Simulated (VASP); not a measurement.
## MgO2: single point with PBE

The system is MgO2.

```xyz
12
Lattice="4.8286 0.0000 0.0000 0.0000 4.8286 0.0000 0.0000 0.0000 4.8286" Properties=species:S:1:pos:R:3 pbc="T T T"
Mg    0.0000    0.0000    0.0000
Mg    2.4143    0.0000    2.4143
Mg    2.4143    2.4143    0.0000
Mg    0.0000    2.4143    2.4143
O     2.8461    4.3968    0.4318
O     4.3968    0.4318    2.8461
O     0.4318    2.8461    4.3968
O     1.9825    1.9825    1.9825
O     2.8461    2.8461    2.8461
O     4.3968    1.9825    0.4318
O     0.4318    4.3968    1.9825
O     1.9825    0.4318    4.3968
```

The cell is a database's computed one.

```
Program             : VASP 6.6.1
Task                : single point
Functional          : PBE
Potentials or basis : VASP PAW PBE potentials, release 64 (Mg, O)
Cutoff              : 520 eV
k mesh              : 6 × 6 × 6
Occupations         : gaussian, width 0.014 eV
Spin                : no spin polarisation
```

| Item | Value |
| --- | --- |
| Pressure | 5.3 GPa |
| Largest force | 0.086 eV/Å |
| Band gap on the k mesh | 3.95 eV, indirect (least direct gap 4.08 eV) |

Forces on the atoms (eV/Å):
```
Mg   0.000  0.000  0.000
Mg   0.000  0.000  0.000
Mg   0.000  0.000  0.000
Mg   0.000  0.000  0.000
O    0.050 -0.050  0.050
O   -0.050  0.050  0.050
O    0.050  0.050 -0.050
O   -0.050 -0.050 -0.050
O    0.050  0.050  0.050
O   -0.050 -0.050  0.050
O    0.050 -0.050 -0.050
O   -0.050  0.050 -0.050
```

Levels at points of the mesh, in eV from the valence-band top:
```tsv
k point	band 26	band 27	band 28	band 29	band 30	band 31
(0.00, 0.00, 0.00)	-0.49	0.00	0.00	4.57	4.58	4.58
(0.50, 0.00, 0.00)	-0.71	-0.12	-0.12	4.01	4.01	4.44
(0.50, 0.50, 0.00)	-0.49	-0.49	-0.49	4.22	4.22	4.22
(0.50, 0.50, 0.50)	-0.56	-0.56	-0.56	4.51	4.51	4.51
```

Run time: 86 s on 1 thread of Intel(R) Xeon(R) Platinum 8259CL CPU @ 2.50GHz (Skylake/Cascade Lake), with other jobs on the host, peak memory 0.24 GiB.

A k mesh can miss the band edges. A hybrid or GW would open this gap; PBE tends to underestimate it.
